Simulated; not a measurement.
A plane-wave DFT run (scalar-relativistic PAW potentials unless the input names others): input and command.

```yaml
crystal:
  lattice:
    - [5.5873996238, 0.0, 0.0]
    - [0.0, 5.5873996238, 0.0]
    - [0.0, 0.0, 5.5873996238]
  atoms:
    - { symbol: Cs, position: [0.0, 0.0, 0.0] }
    - { symbol: Ca, position: [0.5, 0.5, 0.5] }
    - { symbol: Br, position: [0.5, 0.0, 0.5] }
    - { symbol: Br, position: [0.0, 0.5, 0.5] }
    - { symbol: Br, position: [0.5, 0.5, 0.0] }
basis:
  ecutwfc: "500 eV"
kpoints:
  mp_grid: { grid: [4, 4, 4] }
hamiltonian:
  xc: pbe
scf:
  occupations: { method: gaussian, width: 0.02 }
  mixing: { preconditioner: kerker_dos }
output:
  forces: true
  eigenvalues: true
  stress: true
```

```bash
dft run input.yaml --threads 1 --pin off --max-ram 2560MiB --backend cpu --events-out ev --progress --plain --runs-dir out
```

Abridged log:
```
Basis set: ecut = 500 eV, 4385 PW (Γ), exchange–correlation on 90×90×90 points (8 copies of the dense FFT grid, shifted against one another)
Bands: 25, of which v1, the nominal top of the filled ones, is band 20 counted from 1 (19 counted from 0)
Symmetry: 48 space group operations
k-points: 10 of 64
SCF iter   1: F=—  HF=-15847.039728 eV  |F-HF|=—  |Δ(HF+E_count)|=         —  Δρ=4.62e-4  dr2=5.21e-4  ethr=1.77e-3  ⟨swp⟩=10.8  Hψ=1554  notcnv=0
SCF iter   2: F=—  HF=-15847.041251 eV  |F-HF|=—  |Δ(HF+E_count)|=   1.52e-3  Δρ=3.88e-4  dr2=6.16e-4  ethr=1.30e-6  ⟨swp⟩=3.0  Hψ=730  notcnv=0  defer=9
SCF iter   3: F=—  HF=-15847.041101 eV  |F-HF|=—  |Δ(HF+E_count)|=   1.50e-4  Δρ=1.96e-4  dr2=1.50e-4  ethr=1.30e-6  ⟨swp⟩=2.0  Hψ=351  notcnv=0  defer=9
SCF iter   4: F=—  HF=-15847.041090 eV  |F-HF|=—  |Δ(HF+E_count)|=   1.05e-5  Δρ=3.33e-5  dr2=2.40e-6  ethr=3.76e-7  ⟨swp⟩=2.0  Hψ=377  notcnv=0  defer=9
SCF iter   5: F=—  HF=-15847.041046 eV  |F-HF|=—  |Δ(HF+E_count)|=   4.40e-5  Δρ=1.85e-5  dr2=1.28e-6  ethr=6.00e-9  ⟨swp⟩=2.0  Hψ=441  notcnv=0  defer=9
SCF iter   6: F=—  HF=-15847.041046 eV  |F-HF|=—  |Δ(HF+E_count)|=   2.87e-7  Δρ=1.16e-5  dr2=5.47e-7  ethr=3.21e-9  ⟨swp⟩=1.1  Hψ=253  notcnv=0  defer=9
SCF iter   7: F=—  HF=-15847.041046 eV  |F-HF|=—  |Δ(HF+E_count)|=   1.76e-7  Δρ=5.91e-6  dr2=1.44e-7  ethr=1.37e-9  ⟨swp⟩=2.4  Hψ=342  notcnv=0  defer=9
SCF iter   8: F=-15847.041046 eV  HF=-15847.041046 eV  |F-HF|=1.54e-8  |Δ(HF+E_count)|=   5.39e-8  Δρ=2.07e-6  dr2=1.82e-8  ethr=2.50e-10  ⟨swp⟩=10.1  Hψ=1094  notcnv=0
SCF 1 converged in 8 iterations: F = -15847.041046 eV  dr2 = 1.82e-8
SCF converged after 8 iterations
Free energy (F): -15847.041046 eV
Harris-Foulkes:  -15847.041046 eV  (|F-HF|=1.54e-8)
Internal energy: -15847.041046 eV  (E = F + TS)
E sigma→0 (E₀):  -15847.041046 eV
Fermi energy:    5.114478 eV
--- Forces (eV/Å), atoms counted from 1 ---
  atom   1  Cs     0.00000000     0.00000000     0.00000000
  atom   2  Ca     0.00000000     0.00000000     0.00000000
  atom   3  Br     0.00000000     0.00000000     0.00000000
  atom   4  Br     0.00000000     0.00000000     0.00000000
  atom   5  Br     0.00000000     0.00000000     0.00000000
--- Stress (GPa, compression-positive) ---
        2.306181       0.000000       0.000000
        0.000000       2.306181       0.000000
        0.000000       0.000000       2.306181
  P = ⅓ Tr σ = 2.3062 GPa (23.062 kbar)
```

Apart from outputs and empty bands, the input differs from a reference run on usual settings in basis.ecutwfc: 420 → "500 eV"; scf.mixing.preconditioner: not typed → "kerker_dos". The reference, at the same geometry (not necessarily relaxed), gave pressure 2.31 GPa, largest force 0.000 eV/Å, gap on the mesh 4.67 eV. This run converged in 8 SCF iterations (reference: 8) with an energy at zero smearing 0.42 meV/atom below the reference's, pressure 2.31 GPa, largest force 0.000 eV/Å, gap on the mesh 4.67 eV.

It took 3.2 s on 1 thread of Intel(R) Xeon(R) Platinum 8375C CPU @ 2.90GHz (Ice Lake), with other jobs on the host, peak memory 0.49 GiB.